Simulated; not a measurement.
# MnAs (P6_3/mmc): a series of runs, part 2 of 2

The steps go on from the part before.

**3. Relaxation of cell and atoms, revPBE, collinear spin, ferromagnetic start**

input.yaml reads:

```yaml
crystal:
  lattice:
    - [3.71, 0.0, 0.0]
    - [-1.855, 3.212954248, 0.0]
    - [0.0, 0.0, 5.691]
  atoms:
    - { symbol: As, position: [0.6666666667, 0.3333333333, 0.75] }
    - { symbol: As, position: [0.3333333333, 0.6666666667, 0.25] }
    - { symbol: Mn, position: [0.0, 0.0, 0.5], spin: 4.0 }
    - { symbol: Mn, position: [0.0, 0.0, 0.0], spin: 4.0 }
hamiltonian:
  xc: revpbe
  pseudopotentials: { kind: paw }
magnetization:
  spin_polarized: true
kpoints:
  mp_grid: { grid: [8, 8, 5] }
scf:
  occupations: { method: fermi_dirac, width: 0.05 }
output:
  forces: true
  stress: true
  write_density: true
  write_potential: true
  elf: true
  volumetric_format: npy
relax:
  f_tol: 0.01
  max_steps: 40
  cell: { stress_tol: 0.05 }
```

Potentials or basis: built-in PAW.

Launch:

```
$ dft run input.yaml --threads 2 --pin off --max-ram 5632MiB --backend cpu --events-out ev --progress --plain --runs-dir out
```

Standard output:

```text
Warning: RAYON_NUM_THREADS=2 ignored (pool sized by the plan → 2); use --threads N
Engine: dft, x86_64-unknown-linux-gnu
Pseudopotentials: kind: paw
Pseudopotential: As, paw, valence charge 15, recommended cutoff 420 eV (normal), As.paw
Pseudopotential: Mn, paw, valence charge 15, recommended cutoff 420 eV (normal), Mn.paw
Functional definition: revPBE
  parameter kappa = 1.245
  parameter beta = 0.06672455060314922
  exchange = pbe_x(kappa = kappa, mu = beta*pi^2/3)
  correlation = pbe_c(beta = beta)
Crystal: 4 atoms, lattice volume = 67.837 Å³
[... 117 lines left out ...]
--- Stress (GPa, compression-positive) ---
       -0.033191       0.000000       0.000000
        0.000000      -0.033191      -0.000000
        0.000000      -0.000000       0.032837
  P = ⅓ Tr σ = -0.0112 GPa (-0.112 kbar)
--- Band table (eV; the first three rows and the last of 60) ---
  k-point 0 ↑: bands = ["-67.6278", "-67.6160", "-36.4258", "-36.4258", "-36.4135", "-36.4135", "-36.2120", "-36.0869", "-22.1426", "-22.1426", "-22.1357", "-22.1357", "-22.1316", "-22.1309", "-22.1247", "-22.1247", "-22.1234", "-22.1234", "0.3196", "3.0568", "7.1040", "9.2522", "9.2522", "10.0508", "10.5347", "10.5347", "10.8225", "10.8225", "11.7706", "11.7706", "13.2749", "14.0182", "14.0182", "15.2971", "16.3848", "16.3848", "17.2119", "18.7211", "20.2460", "20.2460", "23.4088"]
  k-point 1 ↑: bands = ["-67.6267", "-67.6171", "-36.4247", "-36.4247", "-36.4147", "-36.4147", "-36.2002", "-36.0989", "-22.1419", "-22.1419", "-22.1364", "-22.1364", "-22.1315", "-22.1309", "-22.1245", "-22.1245", "-22.1235", "-22.1235", "0.4870", "2.5898", "7.7779", "9.3708", "9.3708", "10.1212", "10.6107", "10.6107", "10.6451", "10.6451", "11.5234", "11.5234", "13.0245", "14.3425", "14.4291", "14.4291", "16.2695", "16.2695", "17.5808", "19.4122", "20.2449", "20.2449", "22.1969"]
  k-point 2 ↑: bands = ["-67.6238", "-67.6201", "-36.4216", "-36.4216", "-36.4178", "-36.4178", "-36.1690", "-36.1303", "-22.1403", "-22.1403", "-22.1381", "-22.1381", "-22.1314", "-22.1311", "-22.1242", "-22.1242", "-22.1238", "-22.1238", "0.9750", "1.7296", "9.1326", "9.7084", "9.7084", "10.0661", "10.1932", "10.1932", "10.8239", "10.8239", "11.1390", "11.1390", "12.6238", "12.9578", "15.2117", "15.2117", "15.8857", "15.8857", "18.4980", "19.5286", "20.4157", "20.4157", "21.0348"]
  k-point 29 ↓: bands = ["-64.1645", "-64.1603", "-32.9513", "-32.9493", "-32.9465", "-32.9446", "-32.9001", "-32.8558", "-22.1603", "-22.1595", "-22.1595", "-22.1574", "-22.1523", "-22.1523", "-22.1446", "-22.1443", "-22.1435", "-22.1431", "2.6599", "2.7291", "8.2161", "8.4954", "9.2071", "9.8190", "11.3600", "11.4060", "13.7663", "14.1056", "14.2168", "14.4182", "14.6404", "14.7248", "15.1109", "15.3049", "17.1954", "17.5211", "19.7434", "20.4596", "20.8737", "21.9037", "22.6900"]
--- Relaxed structure (3 steps of the walk, 3 accepted, 1 SCFs on fresh bases) ---
  F+E_penalty+E_count = -17525.88860054 eV   max|allowed force component| = 1.590e-17 eV/Å   (the final SCF, on the basis selected at the relaxed cell)
  cell:  # Å, volume = 67.0260 Å³
    - [3.7318781713351665, 0.0, -1.7519648277420827e-34]
    - [-1.8659390856675833, 3.23190130020487, -1.0469196155577556e-18]
    - [-3.5832639118572045e-34, -1.85437422142273e-18, 5.557223402096095]
  atoms:
    - { symbol: As, position: [0.6666666666666666, 0.3333333333333333, 0.7499999999999999] }
    - { symbol: As, position: [0.3333333333333333, 0.6666666666666667, 0.24999999999999997] }
    - { symbol: Mn, position: [-2.407412430484045e-35, -4.81482486096809e-35, 0.49999999999999994] }
    - { symbol: Mn, position: [1.3630386003722818e-35, 6.712328081352433e-36, -8.812937205251143e-37] }
```

It took 6.5 s on 2 threads of AMD EPYC 9R45 (Zen 5), shared host; peak memory 0.53 GiB.

Results:

```yaml
Free_energy: -17525.8886 eV
Relaxed_volume: 16.76 Å³/atom
Relaxed_cell: a = 3.732 Å, b = 3.732 Å, c = 5.557 Å, α = 90.00°, β = 90.00°, γ = 120.00°
Space_group_after_relaxing_to_0.05_Å: P6_3/mmc (No. 194)
Energy_gained_by_relaxing: 3.2 meV/atom
Ionic_steps: 4
Pressure_after_relaxing: 0.0 GPa
Band_gap_on_the_k_mesh: none (metal or under the smearing width)
Net_moment: 6.27 μB per cell
Absolute_moment: 7.03 μB per cell
Site_moments: As -0.13; Mn +3.15 μB
```

Step by step:
| step | energy change (eV) | largest force (eV/Å) | volume (Å³) |
| --- | --- | --- | --- |
| 1 | 0.0000 | 0.0000 | 67.84 |
| 2 | -0.0125 | 0.0000 | 67.28 |
| 3 | -0.0129 | 0.0000 | 67.03 |
| 4 | -0.0126 | 0.0000 | 67.03 |

Final structure:
```xyz
4
Lattice="3.7319 0.0000 0.0000 -1.8659 3.2319 0.0000 0.0000 0.0000 5.5572" Properties=species:S:1:pos:R:3 pbc="T T T"
As    1.8659    1.0773    4.1679
As    0.0000    2.1546    1.3893
Mn    0.0000    0.0000    2.7786
Mn    0.0000    0.0000    0.0000
```

Caveat: the plane-wave basis is chosen anew once the cell has moved, so the energies of steps on either side of that aren't comparable; only a ferromagnetic start was run, and an antiferromagnetic order may lie lower in energy; the PAW data sets come from PBE, with cores solved anew for the run's functional, which leaves a small shift of forces and pressure.

**4. Relaxation of cell and atoms, PBE+D4, collinear spin, ferromagnetic start**

Changes to input.yaml since step 3:

```diff
@@ -11,4 +11,5 @@
 hamiltonian:
-  xc: revpbe
+  xc: pbe
   pseudopotentials: { kind: paw }
+  dispersion: d4
 magnetization:
@@ -22,6 +23,2 @@
   stress: true
-  write_density: true
-  write_potential: true
-  elf: true
-  volumetric_format: npy
 relax:
```

Launch:

```
$ dft run input.yaml --threads 2 --pin off --max-ram 5632MiB --backend cpu --events-out ev --progress --plain --runs-dir out
```

Wall time 38 s (2 threads of Intel Xeon Platinum 8175M at 2.50GHz (Skylake/Cascade Lake), shared host); peak memory 0.49 GiB.

It converged, with:

| Quantity | Value |
| --- | --- |
| Free energy | -17512.5878 eV |
| Relaxed volume | 15.12 Å³/atom |
| Relaxed cell | a = 3.587 Å, b = 3.587 Å, c = 5.427 Å, α = 90.00°, β = 90.00°, γ = 120.00° |
| Space group after relaxing (to 0.05 Å) | P6_3/mmc (No. 194) |
| Energy gained by relaxing | 50.0 meV/atom |
| Ionic steps | 7 |
| Pressure after relaxing | 0.0 GPa |
| Net moment | 5.22 μB per cell |
| Absolute moment | 5.83 μB per cell |
| Site moments | As -0.09; Mn +2.60 μB |

Step by step:
```tsv
step	energy change (eV)	largest force (eV/Å)	volume (Å³)
1	0.0000	0.0000	67.84
2	-0.1615	0.0000	63.40
3	-0.1848	0.0000	58.58
4	-0.2014	0.0000	60.60
5	-0.2019	0.0000	60.43
6	-0.2019	0.0000	60.47
7	-0.2000	0.0000	60.47
```

Final structure:
```yaml
crystal:
  lattice:
    - [3.58669, 0.00000, 0.00000]
    - [-1.79334, 3.10616, 0.00000]
    - [0.00000, 0.00000, 5.42742]
  atoms:
    - { symbol: As, position: [0.66667, 0.33333, 0.75000] }
    - { symbol: As, position: [0.33333, 0.66667, 0.25000] }
    - { symbol: Mn, position: [0.00000, 0.00000, 0.50000] }
    - { symbol: Mn, position: [0.00000, 0.00000, 0.00000] }
```

Caveat: the plane-wave basis is chosen anew once the cell has moved, so the energies of steps on either side of that aren't comparable; the volume moved by -11 % from the deposited cell, more than functionals usually miss; only a ferromagnetic start was run, and an antiferromagnetic order may lie lower in energy.

**5. Relaxation of cell and atoms, PBEsol+D3(BJ), collinear spin, ferromagnetic start**

Changes to input.yaml since step 4:

```diff
@@ -11,5 +11,5 @@
 hamiltonian:
-  xc: pbe
+  xc: pbesol
   pseudopotentials: { kind: paw }
-  dispersion: d4
+  dispersion: d3bj
 magnetization:
```

Potentials or basis: built-in PAW.

Launch:

```
$ dft run input.yaml --threads 2 --pin off --max-ram 5632MiB --backend cpu --events-out ev --progress --plain --runs-dir out
```

Standard output:

```text
Warning: RAYON_NUM_THREADS=2 ignored (pool sized by the plan → 2); use --threads N
[... 4 set-up lines as earlier in the session ...]
Functional definition: PBEsol
  exchange = pbesol_x
  correlation = pbesol_c
Crystal: 4 atoms, lattice volume = 67.837 Å³
Basis set: ecut = 420 eV, 1339 PW (Γ), exchange–correlation on 50×50×80 points (8 copies of the dense FFT grid, shifted against one another)
Bands: 41, of which v1, the nominal top of the filled ones, is band 30 counted from 1 (29 counted from 0)
[... 2 set-up lines as earlier in the session ...]
Magnetic group: BNS 194.263 (UNI 1493), of the structure as read, at distance tolerance 4.1e-5 Å
k-points: 30 of 320
[... 3 set-up lines as earlier in the session ...]
[... 151 lines left out ...]
  E_core_change = 2.272158  (= ΣΔE_core)
  E_smearing   = -0.024627  (= −TS)
  E_closure    = 0.000000  (closes the sum)
  Σ components = -17366.040511   (vs F -17366.040511, Δ=0.00e0)
--- Forces (eV/Å), atoms counted from 1 ---
  atom   1  As    -0.00000000     0.00000000     0.00000000
  atom   2  As     0.00000000    -0.00000000    -0.00000000
  atom   3  Mn    -0.00000000    -0.00000000     0.00000000
  atom   4  Mn     0.00000000     0.00000000     0.00000000
  max |Σ_I F_I| component: 1.39e-17 eV/Å
--- Stress (GPa, compression-positive) ---
       -0.019287       0.000000       0.000000
       -0.000000      -0.019287       0.000000
        0.000000       0.000000      -0.028006
  P = ⅓ Tr σ = -0.0222 GPa (-0.222 kbar)
--- Relaxed structure (6 steps of the walk, 6 accepted, 1 SCFs on fresh bases) ---
  F+E_penalty+E_count = -17366.04051096 eV   max|allowed force component| = 1.735e-17 eV/Å   (the final SCF, on the basis selected at the relaxed cell)
  cell:  # Å, volume = 56.4787 Å³
    - [3.516721661569137, 1.0073797759516975e-33, -1.4015718621936662e-33]
    - [-1.7583608307845684, 3.045570296957894, -7.461352471519934e-18]
    - [-1.4333055647428818e-33, -1.3216047798248587e-17, 5.273244222322898]
  atoms:
    - { symbol: As, position: [0.6666666666666667, 0.3333333333333333, 0.7500000000000001] }
    - { symbol: As, position: [0.33333333333333326, 0.6666666666666666, 0.25] }
    - { symbol: Mn, position: [-3.851859888774472e-34, -3.851859888774472e-34, 0.5] }
    - { symbol: Mn, position: [-1.5390017488873101e-34, -8.00015846905381e-35, -3.30485145196918e-38] }
```

Run time: 38 s. Hardware: 2 threads of Intel Xeon Platinum 8175M at 2.50GHz (Skylake/Cascade Lake), shared host; peak memory 0.49 GiB.

Results:

| Property | Result |
| --- | --- |
| Free energy | -17366.0405 eV |
| Relaxed volume | 14.12 Å³/atom |
| Relaxed cell | a = 3.517 Å, b = 3.517 Å, c = 5.273 Å, α = 90.00°, β = 90.00°, γ = 120.00° |
| Space group after relaxing (to 0.05 Å) | P6_3/mmc (No. 194) |
| Energy gained by relaxing | 136.0 meV/atom |
| Ionic steps | 7 |
| Pressure after relaxing | 0.0 GPa |
| Net moment | 4.41 μB per cell |
| Absolute moment | 4.87 μB per cell |
| Site moments | As -0.07; Mn +2.17 μB |

The path:
```
step  energy change (eV)  largest force (eV/Å)  volume (Å³)
   1              0.0000                0.0000        67.84
   2             -0.4311                0.0000        61.12
   3             -0.4570                0.0000        52.99
   4             -0.5419                0.0000        57.21
   5             -0.5461                0.0000        56.48
   6             -0.5462                0.0000        56.48
   7             -0.5440                0.0000        56.48
```

Final structure:
```xyz
4
Lattice="3.5167 0.0000 0.0000 -1.7584 3.0456 0.0000 0.0000 0.0000 5.2732" Properties=species:S:1:pos:R:3 pbc="T T T"
As    1.7584    1.0152    3.9549
As    0.0000    2.0304    1.3183
Mn    0.0000    0.0000    2.6366
Mn    0.0000    0.0000    0.0000
```

Caveat: the volume moved by over 15 %; the plane-wave basis is chosen anew once the cell has moved, so the energies of steps on either side of that aren't comparable; the volume moved by -17 % from the deposited cell, more than functionals usually miss; only a ferromagnetic start was run, and an antiferromagnetic order may lie lower in energy; the PAW data sets come from PBE, with cores solved anew for the run's functional, which leaves a small shift of forces and pressure.

**6. Overview**

| level | gap on the mesh (eV) | pressure (GPa) | moment (μB) | relaxed volume (Å³/atom) |
| --- | --- | --- | --- | --- |
| RPBE | none | 0.0 | 6.36 | 16.97 |
| revPBE | none | 0.0 | 6.27 | 16.76 |
| PBE+D4 | - | 0.0 | 5.22 | 15.12 |
| PBEsol+D3(BJ) | - | 0.0 | 4.41 | 14.12 |

Alike in all rows: task relaxation of cell and atoms; potentials or basis built-in PAW; spin collinear, ferromagnetic start; cell relaxed; k mesh 8 × 8 × 5; cutoff (eV) 420; smearing fermi-dirac 0.05 eV.

Caveats: the plane-wave basis is chosen anew once the cell has moved, so the energies of steps on either side of that aren't comparable; only a ferromagnetic start was run, and an antiferromagnetic order may lie lower in energy; the PAW data sets come from PBE, with cores solved anew for the run's functional, which leaves a small shift of forces and pressure (some runs); the volume moved by -11 % from the deposited cell, more than functionals usually miss (some runs); the volume moved by over 15 % (some runs); the volume moved by -17 % from the deposited cell, more than functionals usually miss (some runs).

Total energies depend on the potentials used, so only differences within one code and one set of settings carry meaning.
